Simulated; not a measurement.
input.yaml for BaCo$_{2}$As$_{2}$

```yaml
crystal:
  lattice:
    - [-2.0009678431, 2.0009678431, 6.1956056272]
    - [2.0009678431, -2.0009678431, 6.1956056272]
    - [2.0009678431, 2.0009678431, -6.1956056272]
  atoms:
    - { symbol: Ba, position: [0.0, 0.0, 0.0] }
    - { symbol: Co, position: [0.75, 0.25, 0.5], spin: 0.58 }
    - { symbol: Co, position: [0.25, 0.75, 0.5], spin: 0.58 }
    - { symbol: As, position: [0.65708188, 0.65708188, 0.0] }
    - { symbol: As, position: [0.34291812, 0.34291812, 0.0] }
total_charge: 2
basis:
  ecutwfc: 420
kpoints:
  mp_grid: { grid: [2, 2, 2] }
hamiltonian:
  xc: pbe
scf:
  occupations: { method: gaussian, width: 0.1 }
  lower_state_search: "off"
output:
  forces: true
  stress: true
  eigenvalues: true
  populations: true
magnetization:
  spin_polarized: true
```

Command:

```bash
dft run input.yaml --threads 1 --pin off --max-ram 1331MiB --backend cpu --events-out ev --progress --plain --runs-dir out
```

Output, shortened (HF is the Harris–Foulkes energy, dr2 the density residual in eV):

```text
basis.fft_grid_basis auto: the FFT boxes are laid along the combinations [[1, 0, 1], [0, 1, 1], [0, 0, 1]] of the cell's own vectors, 4.002, 4.002 and 6.811 Å long. The dense box has 27×27×48 points. Along the cell's own vectors, as sized, it would have 48×48×48, 3.16 times as many. Of the 16 symmetry operations that the crystal satisfies within crystal.symmetry.tolerance (time reversal apart …
Pseudopotential: Ba, paw, valence charge 10, recommended cutoff 420 eV (normal)
Pseudopotential: Co, paw, valence charge 17, recommended cutoff 420 eV (normal)
Pseudopotential: As, paw, valence charge 15, recommended cutoff 420 eV (normal)
Crystal: 5 atoms, lattice volume = 99.226 Å³
Basis set: ecut = 420 eV, 1953 PW (Γ), FFT grids on a1+a3, a2+a3, a3, exchange–correlation on 54×54×96 points (8 copies of the dense FFT grid, shifted against one another)
Bands: 44, of which v1, the nominal top of the filled ones, is band 36 counted from 1 (35 counted from 0)
Symmetry: 16 space group operations
Space group: I4/mmm (ITA 139), of the structure as read, at distance tolerance 4.6e-5 Å
k-points: 4 of 8
Initial density: superposition of atomic densities
Starting moments: Σ|m| = 1.16 μB on 2 of 5 sites
SCF iter   1: HF=-25974.445308 eV  Δρ=2.90e-1 (↑2.24e-1 ↓2.90e-1) dr2=2.22e2  dr2_m=1.04e0  M=0.030 μB ∫|m|=0.112 μB
spin=Collinear: Resta preconditioning applied to the charge; magnetization (m = ρ↑ − ρ↓) channel mixes plain (no charge-response kernel on spin).
SCF iter   2: HF=-25947.850515 eV  Δρ=1.42e-1 (↑1.42e-1 ↓1.36e-1) dr2=4.36e1  dr2_m=1.83e-2  M=0.657 μB ∫|m|=0.786 μB
SCF iter   3: HF=-25942.654186 eV  Δρ=3.86e-2 (↑3.86e-2 ↓3.82e-2) dr2=1.03e1  dr2_m=7.28e-3  M=0.829 μB ∫|m|=0.839 μB
SCF iter   4: HF=-25956.240513 eV  Δρ=2.36e-1 (↑2.14e-1 ↓2.36e-1) dr2=2.03e2  dr2_m=1.72e-1  M=1.196 μB ∫|m|=1.256 μB
   ...
SCF iter  22: HF=-25941.781528 eV  Δρ=1.07e-5 (↑1.05e-5 ↓1.07e-5) dr2=1.10e-9  dr2_m=1.01e-7  M=0.722 μB ∫|m|=0.868 μB
SCF iter  23: F=-25941.781528 eV  HF=-25941.781528 eV  Δρ=7.27e-6 (↑7.27e-6 ↓2.02e-6) dr2=4.42e-8  dr2_m=1.25e-8  M=0.722 μB ∫|m|=0.868 μB
SCF iter  24: F=-25941.781528 eV  HF=-25941.781528 eV  Δρ=1.04e-6 (↑8.29e-7 ↓1.04e-6) dr2=1.83e-9  dr2_m=1.13e-10  M=0.722 μB ∫|m|=0.868 μB
SCF 1 converged in 24 iterations: F = -25941.781528 eV  dr2 = 1.83e-9
SCF converged after 24 iterations
Magnetization: 0.7223 μB (36.3611 up, 35.6389 down)
Absolute magnetization: 0.8673 μB (∫|ρ↑−ρ↓|, with the PAW one-centre terms)
Per-site moments (μB) at R_I (Å): [(-0.0008, 1.4167), (0.3679, 0.9522), (0.3679, 0.9522), (-0.0150, 0.9522), (-0.0150, 0.9522)]
Free energy (F): -25941.781528 eV
E sigma→0 (E₀):  -25941.774749 eV
Entropy (-TS):   -0.013557 eV (-2.711 meV/atom)
Fermi energy:    11.587895 eV
--- Forces (eV/Å), atoms counted from 1 ---
  atom   1  Ba     0.00000000     0.00000000     0.00000000
  atom   2  Co     0.00000000     0.00000000     0.00000000
  atom   3  Co     0.00000000     0.00000000     0.00000000
  atom   4  As     0.00000000    -0.00000000    -0.01510877
  atom   5  As     0.00000000     0.00000000     0.01510877
--- Stress (GPa, compression-positive) ---
       13.349950       0.000000       0.000000
        0.000000      13.349950      -0.000000
        0.000000       0.000000      19.945316
  P = ⅓ Tr σ = 15.5484 GPa (155.484 kbar)
```

These settings were drawn at random to show what each does; none of the numbers is a converged property of the crystal. The charged cell sits in a uniform compensating background.

Timing: of two timed runs behind this (PBE single point; inputs of 5 atoms), the shorter took 14 s of wall time and the longer 54 s, on one thread (processor not recorded). The program was a development build.
